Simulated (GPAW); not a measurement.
Zr:

```
Zr
1.0
     3.23200    0.00000    0.00000
    -1.61600    2.79899    0.00000
     0.00000    0.00000    5.14700
Zr
2
Direct
  0.66667 0.33333 0.75000
  0.33333 0.66667 0.25000
```

```yaml
Program: GPAW 26.7.0
Task: relaxation of cell and atoms
Functional: PBEsol
Dispersion: D4
Potentials_or_basis: PAW data sets generated in the run's folder for this functional
Cutoff: 600 eV
Basis: pw
k_mesh: 7 × 7 × 4
Occupations: fermi-dirac, width 0.05 eV
Spin: no spin polarisation
```

At the start: pressure -4.3 GPa; volume 23.28 Å³/atom.

Question: How do energy, volume and symmetry change on relaxing?

Answer: Over 3 steps the energy falls by 13.7 meV/atom and the volume is 22.21 Å³/atom (-4.6 %); space group P6_3/mmc (No. 194, to 0.05 Å).

Step by step:
| step | energy change (eV) | largest force (eV/Å) | pressure (GPa) | volume (Å³) |
| --- | --- | --- | --- | --- |
| 1 | 0.0000 | 0.0000 | -4.30 | 46.56 |
| 2 | -0.0139 | 0.0000 | -3.12 | 45.94 |
| 3 | -0.0274 | 0.0001 | 0.09 | 44.42 |

Final structure:
```
CELL_PARAMETERS angstrom
3.18245 0.00000 0.00000
-1.59123 2.75609 0.00000
0.00000 0.00000 5.06388
ATOMIC_POSITIONS crystal
Zr 0.66667 0.33333 0.75000
Zr 0.33333 0.66667 0.25000
```

Caveat: the real-space grid changes only in steps as the cell moves; pairwise dispersion overbinds metals, which lowers pressure and volume.

The PBEsol+D4 cell relaxation behind this (2 atoms in its input) took 41 s of wall time on one thread of Arm Neoverse V2. The host was shared, so the time is rough.
